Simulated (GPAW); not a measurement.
ZrSe2:

```
Zr Se
1.0
     3.79800    0.00000    0.00000
    -1.89900    3.28916    0.00000
     0.00000    0.00000    6.19200
Zr Se
1 2
Direct
  0.00000 0.00000 0.00000
  0.66667 0.33333 0.75000
  0.33333 0.66667 0.25000
```

- Program: GPAW 26.7.0
- Task: relaxation of cell and atoms
- Functional: PBE
- Dispersion: D4
- Potentials or basis: GPAW PAW data sets (gpaw-data 1.2.1)
- Cutoff: 600 eV
- Basis: pw
- k mesh: 6 × 6 × 3
- Occupations: fermi-dirac, width 0.05 eV
- Spin: no spin polarisation

At the start: pressure -0.1 GPa; volume 25.78 Å³/atom.

Q: How do energy, volume and symmetry change on relaxing?

A: Over 12 steps the energy falls by 4.9 meV/atom and the volume is 24.86 Å³/atom (-3.6 %); space group P-3m1 (No. 164, to 0.05 Å).

Step by step:
| step | energy change (eV) | largest force (eV/Å) | pressure (GPa) | volume (Å³) |
| --- | --- | --- | --- | --- |
| 1 | 0.0000 | 0.2529 | -0.11 | 77.35 |
| 2 | -0.0022 | 0.2140 | -0.25 | 77.33 |
| 3 | -0.0098 | 0.0318 | -0.98 | 76.99 |
| 4 | -0.0107 | 0.0380 | -0.89 | 76.78 |
| 5 | -0.0130 | 0.0036 | -0.15 | 75.70 |
| 6 | -0.0131 | 0.0210 | -0.04 | 75.61 |
| 7 | -0.0133 | 0.0424 | 0.08 | 75.49 |
| 8 | -0.0136 | 0.0635 | 0.21 | 75.27 |
| 9 | -0.0141 | 0.0743 | 0.32 | 74.89 |
| 10 | -0.0146 | 0.0532 | 0.26 | 74.58 |
| 11 | -0.0147 | 0.0178 | 0.10 | 74.53 |
| 12 | -0.0148 | 0.0014 | 0.01 | 74.58 |

Final structure:
```
CELL_PARAMETERS angstrom
3.75644 0.00000 0.00000
-1.87822 3.25317 0.00000
0.00000 0.00000 6.10294
ATOMIC_POSITIONS crystal
Zr 0.00000 0.00000 0.00000
Se 0.66667 0.33333 0.73983
Se 0.33333 0.66667 0.26017
```

Caveat: the real-space grid changes only in steps as the cell moves.

A run of the PBE+D4 cell relaxation behind this (3 atoms in its input) needed 6.3 min on one thread of Arm Neoverse V1. The host was shared with other jobs.
